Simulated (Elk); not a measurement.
Bands of TbAg

```xyz
2
Lattice="3.6200 0.0000 0.0000 0.0000 3.6200 0.0000 0.0000 0.0000 3.6200" Properties=species:S:1:pos:R:3 pbc="T T T"
Tb    1.8100    1.8100    1.8100
Ag    0.0000    0.0000    0.0000
```

Atoms are numbered in the order listed.

The cell comes from COD entry 1509553, which wasn't checked; take it as a given geometry.

Where the f shell is localised, expect the real compound to differ from this run without U.

Runs of this kind can end on a higher state of the open shell or of the magnetic order, so this needn't be the ground state of the method.

No spin–orbit coupling, which matters for the heavy atoms here.

Method: DFT, PBE, all-electron APW+lo, Dirac cores, scalar-relativistic bands in Elk 11.2.3 with local patches.

Settings: a Γ-centred 8×8×8 k mesh, Fermi–Dirac smearing of 0.0272 eV, R·Kmax = 8 on the mean sphere radius, lmax = 10, spin-polarised from start moments Tb1 up, ending with a cell moment of 5.80 μB; no run of a second program bears this one out, and levels, gaps and moments can depend on Elk's basis and start.

Points in fractions of the reciprocal vectors of this cell: Γ (0, 0, 0), X (0, 0.5, 0), M (0.5, 0.5, 0), R (0.5, 0.5, 0.5). The path joins them by straight lines in the order Γ–X–M–Γ–R–X–R–M; legs that retrace an earlier one aren't tabulated. Energies are in eV from the Fermi level.

Q: Metal or insulator at this level of theory?

A: No gap opens: metallic or semimetallic.

Q: Tabulate bands 20 to 25 of the spin-up channel, counted from the lowest band of the run, along the path.

A: 
```json
{"k (1/Å)": "0.00", "point": "Γ", "band 20": "-3.65", "band 21": "-3.65", "band 22": "0.54", "band 23": "0.55", "band 24": "4.75", "band 25": "4.76"}
{"k (1/Å)": "0.17", "point": "", "band 20": "-3.66", "band 21": "-3.65", "band 22": "0.51", "band 23": "0.56", "band 24": "4.04", "band 25": "4.04"}
{"k (1/Å)": "0.35", "point": "", "band 20": "-3.64", "band 21": "-3.63", "band 22": "0.42", "band 23": "0.42", "band 24": "3.08", "band 25": "3.08"}
{"k (1/Å)": "0.52", "point": "", "band 20": "-3.61", "band 21": "-3.61", "band 22": "-0.26", "band 23": "0.30", "band 24": "2.31", "band 25": "2.31"}
{"k (1/Å)": "0.69", "point": "", "band 20": "-3.59", "band 21": "-3.59", "band 22": "-1.37", "band 23": "0.19", "band 24": "1.82", "band 25": "1.83"}
{"k (1/Å)": "0.87", "point": "X", "band 20": "-3.58", "band 21": "-3.20", "band 22": "-2.25", "band 23": "0.14", "band 24": "1.66", "band 25": "1.66"}
{"k (1/Å)": "1.04", "point": "", "band 20": "-3.58", "band 21": "-2.90", "band 22": "-2.30", "band 23": "0.31", "band 24": "1.62", "band 25": "1.81"}
{"k (1/Å)": "1.21", "point": "", "band 20": "-3.59", "band 21": "-2.41", "band 22": "-2.17", "band 23": "0.75", "band 24": "1.47", "band 25": "2.24"}
{"k (1/Å)": "1.39", "point": "", "band 20": "-3.59", "band 21": "-2.46", "band 22": "-1.21", "band 23": "1.18", "band 24": "1.23", "band 25": "2.82"}
{"k (1/Å)": "1.56", "point": "", "band 20": "-3.59", "band 21": "-2.41", "band 22": "-0.15", "band 23": "0.86", "band 24": "1.35", "band 25": "3.35"}
{"k (1/Å)": "1.74", "point": "M", "band 20": "-3.58", "band 21": "-2.36", "band 22": "0.71", "band 23": "0.71", "band 24": "0.91", "band 25": "3.58"}
{"k (1/Å)": "1.94", "point": "", "band 20": "-3.59", "band 21": "-2.48", "band 22": "-0.15", "band 23": "0.72", "band 24": "1.48", "band 25": "3.32"}
{"k (1/Å)": "2.14", "point": "", "band 20": "-3.59", "band 21": "-3.10", "band 22": "-0.46", "band 23": "0.73", "band 24": "1.51", "band 25": "2.87"}
{"k (1/Å)": "2.35", "point": "", "band 20": "-3.61", "band 21": "-3.56", "band 22": "0.04", "band 23": "0.69", "band 24": "1.45", "band 25": "2.70"}
{"k (1/Å)": "2.55", "point": "", "band 20": "-3.63", "band 21": "-3.60", "band 22": "0.44", "band 23": "0.62", "band 24": "2.19", "band 25": "3.06"}
{"k (1/Å)": "2.76", "point": "", "band 20": "-3.64", "band 21": "-3.64", "band 22": "0.53", "band 23": "0.57", "band 24": "3.69", "band 25": "3.93"}
{"k (1/Å)": "2.96", "point": "Γ", "band 20": "-3.65", "band 21": "-3.65", "band 22": "0.54", "band 23": "0.55", "band 24": "4.75", "band 25": "4.76"}
{"k (1/Å)": "3.18", "point": "", "band 20": "-3.65", "band 21": "-3.64", "band 22": "0.55", "band 23": "0.55", "band 24": "3.53", "band 25": "4.23"}
{"k (1/Å)": "3.39", "point": "", "band 20": "-3.62", "band 21": "-3.61", "band 22": "0.61", "band 23": "0.61", "band 24": "2.18", "band 25": "3.29"}
{"k (1/Å)": "3.61", "point": "", "band 20": "-3.60", "band 21": "-3.59", "band 22": "0.67", "band 23": "0.67", "band 24": "1.67", "band 25": "2.52"}
{"k (1/Å)": "3.82", "point": "", "band 20": "-3.60", "band 21": "-3.33", "band 22": "0.21", "band 23": "0.21", "band 24": "2.17", "band 25": "2.65"}
{"k (1/Å)": "4.04", "point": "", "band 20": "-3.60", "band 21": "-2.50", "band 22": "-0.59", "band 23": "-0.59", "band 24": "3.36", "band 25": "3.59"}
{"k (1/Å)": "4.25", "point": "", "band 20": "-3.59", "band 21": "-1.83", "band 22": "-1.26", "band 23": "-1.26", "band 24": "2.96", "band 25": "4.87"}
{"k (1/Å)": "4.47", "point": "R", "band 20": "-3.58", "band 21": "-1.53", "band 22": "-1.52", "band 23": "-1.52", "band 24": "2.24", "band 25": "6.06"}
{"k (1/Å)": "4.67", "point": "", "band 20": "-3.59", "band 21": "-1.77", "band 22": "-1.32", "band 23": "-1.27", "band 24": "2.91", "band 25": "4.69"}
{"k (1/Å)": "4.88", "point": "", "band 20": "-3.59", "band 21": "-2.16", "band 22": "-0.99", "band 23": "-0.65", "band 24": "3.26", "band 25": "3.62"}
{"k (1/Å)": "5.08", "point": "", "band 20": "-3.59", "band 21": "-2.37", "band 22": "-1.17", "band 23": "0.13", "band 24": "2.03", "band 25": "3.23"}
{"k (1/Å)": "5.28", "point": "", "band 20": "-3.59", "band 21": "-2.40", "band 22": "-1.97", "band 23": "0.89", "band 24": "1.04", "band 25": "2.92"}
{"k (1/Å)": "5.49", "point": "", "band 20": "-3.58", "band 21": "-2.80", "band 22": "-2.31", "band 23": "0.38", "band 24": "1.45", "band 25": "2.02"}
{"k (1/Å)": "5.69", "point": "X", "band 20": "-3.58", "band 21": "-3.20", "band 22": "-2.25", "band 23": "0.14", "band 24": "1.66", "band 25": "1.66"}
{"k (1/Å)": "6.92", "point": "R", "band 20": "-3.58", "band 21": "-1.53", "band 22": "-1.52", "band 23": "-1.52", "band 24": "2.24", "band 25": "6.06"}
{"k (1/Å)": "7.14", "point": "", "band 20": "-3.60", "band 21": "-1.75", "band 22": "-1.29", "band 23": "-1.28", "band 24": "2.99", "band 25": "4.16"}
{"k (1/Å)": "7.35", "point": "", "band 20": "-3.60", "band 21": "-2.09", "band 22": "-0.63", "band 23": "-0.63", "band 24": "2.39", "band 25": "4.72"}
{"k (1/Å)": "7.57", "point": "", "band 20": "-3.59", "band 21": "-2.29", "band 22": "0.21", "band 23": "0.22", "band 24": "1.28", "band 25": "4.14"}
{"k (1/Å)": "7.79", "point": "M", "band 20": "-3.58", "band 21": "-2.36", "band 22": "0.71", "band 23": "0.71", "band 24": "0.91", "band 25": "3.58"}
```

Run time: the Elk run behind this (2 atoms in its input) needed 4.5 min of wall time on one thread (processor not recorded).
